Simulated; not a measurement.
SnAs:

```
Sn As
1.0
     0.00000    2.84050    2.84050
     2.84050    0.00000    2.84050
     2.84050    2.84050    0.00000
Sn As
1 1
Direct
  0.00000 0.00000 0.00000
  0.50000 0.50000 0.50000
```

Base run:

- Program: an electronic-structure code
- Functional: PBE
- Potentials or basis: all-electron LAPW, scalar-relativistic
- Cutoff: 228 eV (chosen from the basis error)
- Basis error allowed: 0.001 eV/atom
- k mesh: 8 × 8 × 8
- Occupations: gaussian, width 0.026 eV
- Spin: no spin polarisation

Its results: band gap on the k mesh none (metal or under the smearing width); pressure 4.9 GPa.

The run is repeated on the same cell with these changes: functional from PBE to LDA; occupations from gaussian, width 0.026 eV to gaussian, width 0.02 eV. What comes out?

Band gap on the k mesh none (metal or under the smearing width); pressure -0.3 GPa.

Wall time of the runs with 2 atoms in the input: PBE single point, 6 s on one thread of Arm Neoverse V2; LDA single point, 8.7 s on one thread of Arm Neoverse V1. Each time covers all that its run computed. The hosts were shared, and the program was a development build.
